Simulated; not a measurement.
# ¹³⁹La nuclear quadrupole resonance in LaTaTiO6

Cell: a Materials Project structure (computed, not necessarily an observed phase), atoms as given.

Space group C2 (No. 5); a = 11.3142, b = 8.9144, c = 5.3081 Å, β = 114.90°.

| site | Wyckoff | site symmetry | x | y | z |
| --- | --- | --- | --- | --- | --- |
| La1 | 2b | 2 | 0.5000 | 0.6946 | 0.5000 |
| La2 | 2a | 2 | 0.5000 | 0.3047 | 0.0000 |
| Ti | 4c | 1 | 0.2647 | 0.9177 | 0.7990 |
| Ta | 4c | 1 | 0.7346 | 0.0814 | 0.7005 |
| O7 | 4c | 1 | 0.6452 | 0.7576 | 0.2811 |
| O9 | 4c | 1 | 0.3568 | 0.2460 | 0.2194 |
| O11 | 4c | 1 | 0.1415 | 0.0429 | 0.8962 |
| O13 | 4c | 1 | 0.8586 | 0.9562 | 0.6021 |
| O15 | 4c | 1 | 0.3586 | 0.9185 | 0.2059 |
| O17 | 4c | 1 | 0.6415 | 0.0799 | 0.2901 |

One atom of each set is listed; the run and its k-mesh use a cell of 18 atoms with edges of 7.20, 7.20, 5.31 Å.

The numbers come from a DFT calculation (r2SCAN, plane waves and PAW, scalar-relativistic, 500 eV cutoff, Γ-centred 4×4×5 k-points, Fermi–Dirac smearing 0.02 eV).

¹³⁹La: I = 7/2, Q = 206.0 mb (year-2017 value). Static lattice, zero field.

Task: At which frequencies do the ¹³⁹La NQR lines lie?

Result: For I = 7/2 and η = 0 the lines are |C_Q|/14 times 1, 2 and 3; η shifts the lowest up most. At large η the states mix, and weaker lines appear at sums of the main ones; lines under 5 % of the strongest are left out.

```tsv
site	atoms	V_zz (10²¹ V/m²)	C_Q (MHz)	η	line frequencies (MHz)
La1	1	-5.25	-26.1	0.43	2.84, 3.49, 5.49, 6.33
La2	1	-8.26	-41.1	0.32	3.87, 5.62, 8.72
```

At this cell the principal stresses reach 5 GPa in size with r2SCAN, which can matter for small gradients. The largest force is 0.5 eV/Å, so the atoms aren't at the calculated equilibrium and relaxing them would move these values. Without spin–orbit coupling (the program notes it for La) the gradients can shift by some per cent, and by up to a factor of two, as the program warns.

Run time: a run of the calculation behind this (18 atoms in its input) needed 2.7 min on one thread of Intel Xeon Platinum 8259CL (Skylake/Cascade Lake). Launch command: `dft run input.yaml --threads 1 --pin off --max-ram 2560MiB --backend cpu --events-out ev --progress --plain --runs-dir out`. The host was shared with other jobs. The program was a development build.
